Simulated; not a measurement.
**MnAu under changes of volume**

One of the cells (16.827 Å³/atom); the others are scaled copies at fixed shape and fractional positions:

```
Au Mn
1.0
     3.18872    0.00000    0.00000
     0.00000    3.18872    0.00000
     0.00000    0.00000    3.30986
Au Mn
1 1
Cartesian
  0.0000 0.0000 0.0000
  1.5944 1.5944 1.6549
```

The cell comes from a database or a generator and needn't be the stable form of this composition.

- Program: an electronic-structure code
- Functional: PBEsol
- Potentials or basis: built-in PAW
- Cutoff: 420 eV (not typed: the program's choice for these potentials)
- k mesh: 8 × 8 × 8
- Occupations: fermi-dirac, width 0.05 eV
- Spin: collinear spin, ferromagnetic start
- Starting moments: [0.0, 4.0] μB

| volume (Å³/atom) | energy over the lowest point (meV/atom) | pressure (GPa) | moment (μB per cell) |
| --- | --- | --- | --- |
| 15.818 | 0.00 | -1.4 | 3.96 |
| 16.154 | ? | ? | ? |
| 16.491 | 16.17 | -6.0 | 4.06 |
| 16.827 | 30.70 | -7.8 | 4.11 |
| 17.164 | 48.89 | -9.5 | 4.16 |
| 17.500 | 70.35 | -11.0 | 4.20 |
| 17.837 | 94.77 | -12.3 | 4.24 |

What does the run at 16.154 Å³/atom give?

Energy over the lowest point 5.72 meV/atom; pressure -3.9 GPa; moment 4.01 μB per cell.

Worked out: A Birch-Murnaghan fit of order 3 (a polynomial in V^(-2/3)) to the other rows has its minimum at 15.61 Å³/atom, just outside them, with B0 = V·E''(V) = 123 GPa and B' = 4.4 at fixed shape and positions, which overstates the stiffness. It gives 5.76 meV/atom at 16.154 Å³/atom, against the run's 5.72, and -dE/dV = -3.9 GPa, against -3.9. A straight line through the other rows of the moment, of slope 0.14 μB per Å³/atom, gives 4.01 μB, against the run's 4.01.

Energies are extrapolated to zero smearing.

Caveats: the PAW data sets come from PBE, with cores solved anew for the run's functional, which leaves a small shift of forces and pressure.

Timing: 7 timed runs behind this (PBEsol single point; inputs of 2 atoms) took 8.7 to 11 s of wall time each (median 9.9 s), on one thread of Intel Xeon at 2.3 GHz. Launch command: `dft run input.yaml --threads 1 --pin off --max-ram 3584MiB --backend cpu --events-out ev --progress --plain --runs-dir out`. The hosts were shared, and the program was a development build.
